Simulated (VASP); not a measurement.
TiPd3 under changes of volume

One of the cells (14.214 Å³/atom); the others are scaled copies at fixed shape and fractional positions:

```xyz
4
Lattice="3.8453 0.0000 0.0000 0.0000 3.8453 0.0000 0.0000 0.0000 3.8453" Properties=species:S:1:pos:R:3 pbc="T T T"
Pd    1.9226    1.9226    0.0000
Pd    1.9226    0.0000    1.9226
Pd    0.0000    1.9226    1.9226
Ti    0.0000    0.0000    0.0000
```

```yaml
Program: VASP 6.6.1
Functional: PBEsol
Potentials_or_basis: VASP PAW PBE potentials, release 64 (Pd, Ti_sv)
Cutoff: 520 eV
k_mesh: 7 × 7 × 7
Occupations: fermi-dirac, width 0.05 eV
Spin: no spin polarisation
```

```tsv
volume (Å³/atom)	energy over the lowest point (meV/atom)	pressure (GPa)
13.100	99.69	26.0
13.378	60.23	19.4
13.657	?	?
14.214	2.54	3.5
14.493	0.00	-0.7
14.772	4.34	-4.4
```

Problem. What does the run at 13.657 Å³/atom give?

Solution. Energy over the lowest point 31.65 meV/atom; pressure 13.5 GPa.

Worked out: A Birch-Murnaghan fit of order 3 (a polynomial in V^(-2/3)) to the other rows has its minimum at 14.45 Å³/atom with B0 = V·E''(V) = 207 GPa and B' = 5.1. It gives 31.60 meV/atom at 13.657 Å³/atom, against the run's 31.65, and -dE/dV = 13.5 GPa, against 13.5.

Energies are extrapolated to zero smearing.

Caveats: the PAW data sets were made with another functional, which shifts forces and pressure a little.

Cost: 6 timed runs behind this (PBEsol equation of state; inputs of 4 atoms) took 27 to 36 s of wall time each (median 32 s), on one MPI rank of Intel Xeon Platinum 8259CL (Skylake/Cascade Lake). Launch command: `mpirun -np 1 vasp_std > vasp.out`. The hosts were shared with other jobs, which can slow a run.
